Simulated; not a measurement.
The system is AgBr.

```
Ag Br
1.0
     0.00000    2.87015    2.87015
     2.87015    0.00000    2.87015
     2.87015    2.87015    0.00000
Ag Br
1 1
Direct
  0.96959 0.03281 0.95951
  0.49916 0.48589 0.53951
```

The cell isn't the ideal one: atoms moved at random, drawn with an rms of 0.15 Å.

| Quantity | Value |
| --- | --- |
| Program | unnamed code |
| Task | relaxation of cell and atoms |
| Functional | PBE |
| Potentials or basis | all-electron LAPW, non-relativistic |
| Basis error allowed | 0.001 eV/atom |
| k mesh | 8 × 8 × 8 |
| Occupations | fixed |
| Spin | no spin polarisation |
| Hubbard terms | Ag d U = 4.5 eV |

At the start: volume 23.64 Å³/atom.

Question: Where does the relaxation end?

Answer: Over 5 steps the energy falls by 106.2 meV/atom and the volume is 26.49 Å³/atom (+12.1 %); space group Fm-3m (No. 225, to 0.05 Å).

Step by step:
```csv
step,energy change (eV),largest force (eV/Å),volume (Å³)
1,0.0000,0.9660,47.29
2,-0.1860,0.2455,53.77
3,-0.1977,0.1628,53.61
4,-0.2125,0.0080,52.99
5,-0.2125,0.0080,52.99
```

Final structure:
```
CELL_PARAMETERS angstrom
-0.00368 2.98390 2.98336
2.98180 -0.00211 2.98179
2.97646 2.97699 0.00322
ATOMIC_POSITIONS crystal
Ag 0.98394 0.01000 0.99846
Br 0.48481 0.50870 0.50057
```

Caveat: U is the effective U less J, on atomic orbitals that reach past the spheres; relativity is left out, which matters for the heavier elements.

Run time: the PBE+U cell relaxation behind this (2 atoms in its input) took 5.8 min on one thread of Intel Xeon 6975P-C (Granite Rapids), with a peak memory of 1 GiB. The command was `dft run input.yaml --threads 1 --pin off --max-ram 2560MiB --backend cpu --events-out ev --progress --plain --runs-dir out`. The host was shared with other jobs. The program was a development build.
